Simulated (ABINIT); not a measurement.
BaSi2: band structure with LDA

The system is BaSi2.

```xyz
3
Lattice="4.0620 0.0000 0.0000 -2.0310 3.5178 0.0000 0.0000 0.0000 5.4091" Properties=species:S:1:pos:R:3 pbc="T T T"
Ba    0.0000    0.0000    0.0000
Si    0.0000    2.3452    2.3571
Si    2.0310    1.1726    3.0520
```

The cell is a database's computed one.

| Property | Result |
| --- | --- |
| Program | ABINIT 10.8.3 (patched build) |
| Task | band structure |
| Functional | LDA |
| Potentials or basis | JTH PAW LDA v2.0 |
| Cutoff | 408 eV |
| k mesh | 8 × 8 × 5 |
| Occupations | fermi-dirac, width 0.05 eV |
| Spin | no spin polarisation |
| Fine-grid cutoff | 816.342 eV |

The pressure is -3.3 GPa and the largest force is 0.053 eV/Å. The band gap on the k mesh is none (metal or under the smearing width) and the valence electrons inside the program's atomic spheres are Ba 6.50; Si 1.50.

Forces on the atoms (eV/Å):
```
Ba   0.000  0.000  0.000
Si   0.000  0.000 -0.053
Si   0.000  0.000  0.053
```

Stress tensor (GPa, compression positive):
```
-3.00  0.00  0.00
 0.00 -3.00  0.00
 0.00  0.00 -3.81
```

Levels at the corners of the path, in eV from the Fermi level:
```
point  band 6  band 7  band 8  band 9  band 10  band 11  band 12  band 13
    Γ   -3.00   -1.72   -1.72   -1.23     0.25     2.11     2.11     3.24
    M   -7.46   -3.13   -2.72   -0.75    -0.07     1.09     2.10     3.91
    K   -7.77   -4.76   -2.10   -2.10     1.99     1.99     3.52     4.35
    Γ   -3.00   -1.72   -1.72   -1.23     0.25     2.11     2.11     3.24
    A   -4.70   -1.51   -1.51    0.23     0.95     0.95     1.08     2.14
    L   -6.96   -3.08   -2.10   -1.75     0.54     2.07     2.24     4.73
    H   -8.08   -4.03   -1.39   -1.39     1.74     2.95     2.95     4.05
    A   -4.70   -1.51   -1.51    0.23     0.95     0.95     1.08     2.14
```

It took 65 s on 1 thread of Arm Neoverse V1, on a shared host, peak memory 0.12 GiB.

Caveat: this set's barium file shifts pressures by 1.5 GPa and gaps by 0.1 eV against other sets; spin-orbit coupling is left out, which moves the levels of the heavy elements.
